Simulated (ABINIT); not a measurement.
Crystal: TiSe2.

```
Se Ti
1.0
     3.53600    0.00000    0.00000
    -1.76800    3.06227    0.00000
     0.00000    0.00000    6.00400
Se Ti
2 1
Direct
  0.66667 0.33333 0.74480
  0.33333 0.66667 0.25520
  0.00000 0.00000 0.00000
```

Program: ABINIT 10.8.3 (patched build). Alike in all runs: no spin polarisation; cell as given; smearing fermi-dirac 0.05 eV.

Order these runs on this cell by their pressure, lowest first.
A. level BLYP; potentials or basis JTH PAW PBE v2.0; k mesh 9 × 9 × 5; cutoff (eV) 408; fine-grid cutoff 816.342 eV; mesh quality not flagged
B. level PBEsol; potentials or basis JTH PAW PBE v2.0; k mesh 5 × 5 × 3; cutoff (eV) 408; fine-grid cutoff 816.342 eV; mesh quality coarse
C. level LDA; potentials or basis JTH PAW LDA v2.0; k mesh 9 × 9 × 5; cutoff (eV) 408; fine-grid cutoff 816.342 eV; mesh quality not flagged
D. level RPBE; potentials or basis JTH PAW PBE v2.0; k mesh 9 × 9 × 5; cutoff (eV) 408; fine-grid cutoff 816.342 eV; mesh quality not flagged
E. level PBE; potentials or basis SG15 NC PBE v1.2; k mesh 7 × 7 × 4; cutoff (eV) 1061; mesh quality not flagged

C (-4.7 GPa), B (-2.2 GPa), E (1.5 GPa), D (3.9 GPa), A (6.0 GPa).

Caveats: some runs use coarse meshes; this functional lacks dispersion, which binds the layers, so the pressure and a relaxed spacing across them are unreliable (some runs); the PAW data sets were made with another functional, which shifts forces and pressure a little (some runs).

Wall-clock times with 3 atoms in the input: PBEsol single point, 21 s; LDA band structure, 62 s; BLYP band structure, 69 s; RPBE band structure, 85 s; PBE single point, 95 s. They ran on one thread of Arm Neoverse V1. Launch command: `abinit run.abi > log 2>&1`. The times give a sense of scale, and aren't a controlled comparison. The hosts were shared, so the times are rough.
